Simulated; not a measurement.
NaGa4: settings compared

The input file (plane waves):

```yaml
crystal:
  lattice:
    - [0.0, 4.223364, 0.0]
    - [4.223364, 0.0, 0.0]
    - [2.111682, 2.111682, -5.595482]
  atoms:
    - { symbol: Ga, position: [0.381, 0.381, 0.238] }
    - { symbol: Ga, position: [0.619, 0.619, 0.762] }
    - { symbol: Na, position: [0.0, 0.0, 0.0] }
    - { symbol: Ga, position: [0.75, 0.25, 0.5] }
    - { symbol: Ga, position: [0.25, 0.75, 0.5] }
  symmetry: { tolerance: 0.0003 }
kpoints:
  mp_grid: { grid: [5, 5, 5], shift: [0, 0, 0] }
magnetization:
  spin_polarized: false
scf:
  occupations: { method: gaussian, width: 0.1887 }
hamiltonian:
  pseudopotentials: { kind: paw }
  xc: pbe
basis:
  ecutwfc: 420
output:
  forces: true
  stress: true
  eigenvalues: true
```

Launch command:

```bash
dft run input.yaml --threads 1 --pin off --max-ram 2560MiB --backend cpu --events-out ev --progress --plain --runs-dir out
```

Origin of the cell: a database entry, scaled a little.

Output of this run (shortened):

```
Pseudopotentials: kind: paw
Pseudopotential: Ga, paw, valence charge 13, recommended cutoff 420 eV (normal), Ga.paw
Pseudopotential: Na, paw, valence charge 9, recommended cutoff 420 eV (normal), Na.paw
Functional definition: PBE
  exchange = pbe_x(kappa = kappa, mu = beta*pi^2/3)
  correlation = pbe_c(beta = beta)
Crystal: 5 atoms, lattice volume = 99.806 Å³
Basis set: ecut = 420 eV, 1951 PW (Γ), exchange–correlation on 60×60×90 points (8 copies of the dense FFT grid, shifted against one another)
Bands: 37, of which v1, the nominal top of the filled ones, is band 31 counted from 1 (30 counted from 0)
Symmetry: 16 space group operations
Space group: I4/mmm (ITA 139), of the structure as read, at distance tolerance 1.4e-3 Å
k-points: 18 of 125
[… 4 lines left out …]
Initial density: superposition of atomic densities (neutral atoms: chi_scale 0, normalization atom), corrected by the library's trained network
Functional: x = pbe(κ = 0.804, μ = 0.219515), c = pbe(β = 0.066725)
SCF iter   1: F=—  HF=-16619.105430 eV  Δρ=2.07e-3  dr2=1.96e-2
SCF iter   2: F=—  HF=-16619.100404 eV  Δρ=1.54e-3  dr2=1.05e-2
SCF iter   3: F=—  HF=-16619.099015 eV  Δρ=1.12e-3  dr2=2.30e-3
SCF iter   4: F=—  HF=-16619.097887 eV  Δρ=5.40e-4  dr2=3.97e-4
SCF iter   5: F=—  HF=-16619.097804 eV  Δρ=2.13e-4  dr2=1.07e-4
SCF iter   6: F=—  HF=-16619.097786 eV  Δρ=1.56e-4  dr2=2.70e-5
SCF iter   7: F=—  HF=-16619.097771 eV  Δρ=8.89e-5  dr2=6.27e-6
SCF iter   8: F=—  HF=-16619.097770 eV  Δρ=3.82e-5  dr2=1.01e-6
SCF iter   9: F=—  HF=-16619.097770 eV  Δρ=1.55e-5  dr2=1.68e-7
SCF iter  10: F=-16619.097770 eV  HF=-16619.097770 eV  Δρ=2.38e-6  dr2=6.78e-9
SCF 1 converged in 10 iterations: F = -16619.097770 eV  dr2 = 6.78e-9
SCF converged after 10 iterations
Free energy (F): -16619.097770 eV
Harris-Foulkes:  -16619.097770 eV  (|F-HF|=2.17e-9)
Internal energy: -16619.079173 eV  (E = F + TS)
E sigma→0 (E₀):  -16619.088472 eV
Entropy (-TS):   -0.018597 eV (-3.719 meV/atom)
Fermi energy:    7.885271 eV
--- Per-component energies (eV) ---
  E_band       = -410.293744
  E_kinetic    = 584.111361
  E_local      = -9199.642559  (includes V_loc(G=0)·N_el)
  E_nonlocal   = 1805.004950
  E_hartree    = 4175.915564
  E_xc         = -317.695350
  E_vxc        = -284.762572  (∫ρ·V_xc dr)
  E_paw        = -8207.943681  (= ΣΔE_a)
  E_vpaw       = -1666.834115  (= ΣTr[D̂ρ^β])
  E_aug_tail   = -0.000516  (compensation charges beyond the density's cutoff)
  E_ewald      = -5458.828942
  E_smearing   = -0.018597  (= −TS)
  Σ components = -16619.097770   (vs F -16619.097770, Δ=0.00e0)
--- Forces (eV/Å), atoms counted from 1 ---
  atom   1  Ga     0.000000     0.000000     1.099793
  atom   2  Ga     0.000000     0.000000    -1.099793
  atom   3  Na    -0.000000     0.000000     0.000000
  atom   4  Ga     0.000000     0.000000    -0.000000
  atom   5  Ga     0.000000     0.000000     0.000000
  max |Σ_I F_I| component: 4.16e-17 eV/Å
--- Stress (GPa, compression-positive) ---
        3.774184       0.000000       0.000000
        0.000000       3.774184       0.000000
        0.000000       0.000000       0.873124
  P = ⅓ Tr σ = 2.8072 GPa (28.072 kbar)
```

The same input was run again with these changes:

1. `basis.xc_grid` default → 3
2. `scf.lower_state_search` default → "off"
3. `scf.algorithm` default → direct_min
4. `scf.convergence.dr2_threshold` default → 1.0e-11; `kpoints.mp_grid.grid` [5, 5, 5] → [3, 3, 3]

```tsv
run	end	SCF iterations	P (GPa)	max force component (eV/Å)	moment (μB)	ΔE(σ→0) (meV/atom)
base	converged	10	2.81	1.100	–	0
1	converged	10	2.81	1.100	–	0.00
2	converged	10	2.81	1.100	–	0.00
3	converged	6	2.81	1.100	–	0.00
4	converged	11	2.47	1.300	–	-8.97
```

Energies are compared only where functional, datasets, charge and starting cell are the same.

Not properties of the system: run 4 (too coarse or loose: `kpoints.mp_grid.grid` = [3, 3, 3]).

Caveats of the base run: no moments, though an odd count or open d shells may carry them; the k mesh is coarse if the cell is a metal; wide smearing.

Time of the base run: 1.2 s on 1 thread of AMD EPYC 9R45 96-Core Processor (Zen 5), with other jobs on the host, peak memory 0.43 GiB, from the program's own first density.
